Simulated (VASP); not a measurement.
A run of VASP 6.6.1 is set up as follows.

The input INCAR:

```
  PREC = Accurate
  ENCUT = 600
  EDIFF = 1E-7
  ISMEAR = 1
  SIGMA = 0.1
  LREAL = F
  LASPH = T
  NELM = 80
  ALGO = Normal
  ISIF = 3
  LWAVE = F
  LCHARG = F
  IBRION = 2
  NSW = 90
  EDIFFG = -0.005
```

Contents of KPOINTS:

```
regular mesh
0
Gamma
  12 12 12
```

The input POSCAR:

```
LaS                                     
1.0
    0.0000000000      2.8837843151      2.8837843151
    2.8837843151     -0.0000000000      2.8837843151
    2.8837843151      2.8837843151      0.0000000000
  La              S             
     1     1
Direct
     0.0000000000000000    0.0000000000000000    0.0000000000000000
     0.5000000000000000    0.5000000000000000    0.5000000000000000
```

Potentials or basis: VASP PAW LDA potentials, release 64 (La, S).

The run is started by

```sh
$ cat potpaw_LDA.64/La/POTCAR potpaw_LDA.64/S/POTCAR > POTCAR
$ mpirun -np 1 vasp_std > vasp.out
```

(1) Estimate the band gap on the k mesh.

Answers

(1) none (metal or under the smearing width).

Caveat: the relaxation stopped at its first step, so nothing moved.

Time and hardware: the LDA cell relaxation behind this (2 atoms in its input) took 36 s on one MPI rank of Intel Xeon Platinum 8559C (Emerald Rapids). The host was shared with other jobs.
